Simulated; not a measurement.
The system is AgI (Iodargyrite).

```
I Ag
1.0
     4.59000    0.00000    0.00000
    -2.29500    3.97506    0.00000
     0.00000    0.00000    7.52000
I Ag
2 2
Direct
  0.33333 0.66667 0.50000
  0.66667 0.33333 0.00000
  0.33333 0.66667 0.13000
  0.66667 0.33333 0.63000
```

Program: an electronic-structure code. Alike in all runs: task band structure; potentials or basis all-electron LAPW, scalar-relativistic; no spin polarisation; cell as given; k mesh 7 × 7 × 4; cutoff (eV) 236; smearing fermi-dirac 0.05 eV; basis error allowed 0.002 eV/atom.

Question: Order these runs on this cell by their band gap on the k mesh, lowest first.
A. level r2SCAN
B. level PBE
C. level LDA

Answer: C (1.09 eV), B (1.38 eV), A (1.88 eV).

Caveats: spin-orbit coupling is left out, which moves the levels of the heavy elements.

Timing: 3 timed runs behind this (inputs of 4 atoms) took 46 to 49 s of wall time each, on 2 threads of Arm Neoverse V2. The hosts were shared with other jobs. The program was a development build.
